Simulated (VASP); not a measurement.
Set up this calculation in VASP 6.6.1, as the native input.

| Property | Result |
| --- | --- |
| Task | single point |
| Functional | PBE |
| Potentials or basis | VASP PAW PBE potentials, release 64 (Te, In_d) |
| Cutoff | 520 eV |
| k mesh | 8 × 8 × 8 |
| Occupations | gaussian, width 0.018 eV |
| Spin | no spin polarisation |
| Further INCAR settings | ALGO = Normal; EDIFF = 1e-06 |

The structure of InTe lies in POSCAR:

```
InTe
1.0
    0.0000000000      3.0800000000      3.0800000000
    3.0800000000      0.0000000000      3.0800000000
    3.0800000000      3.0800000000      0.0000000000
Te In
1 1
Direct
    0.5000000000      0.5000000000      0.5000000000
    0.0000000000      0.0000000000      0.0000000000
```

These files were run (other wordings do the same):

INCAR

```
SYSTEM = InTe
  PREC = Accurate
  ENCUT = 520
  EDIFF = 1E-6
  ISMEAR = 0
  SIGMA = 0.018000000000000002
  LREAL = .FALSE.
  LASPH = .TRUE.
  NELM = 60
  ALGO = Normal
  ISIF = 2
  LWAVE = .FALSE.
  LCHARG = .TRUE.
  GGA = PE
  LELF = .TRUE.
  LVHAR = .TRUE.
```

KPOINTS

```
regular mesh
0
G
  8 8 8
  0 0 0
```

Potentials or basis: VASP PAW PBE potentials, release 64 (Te, In_d).

Launch:

```console
$ cat potpaw_PBE.64/Te/POTCAR potpaw_PBE.64/In_d/POTCAR > POTCAR
$ mpirun -np 1 vasp_std > vasp.out
```

It gave:

```yaml
Pressure: 3.0 GPa
Band_gap_on_the_k_mesh: none (metal or under the smearing width)
```

Wall time 24 s on 1 thread of Intel(R) Xeon(R) Platinum 8259CL CPU @ 2.50GHz (Skylake/Cascade Lake), on a shared host, peak memory 0.18 GiB.
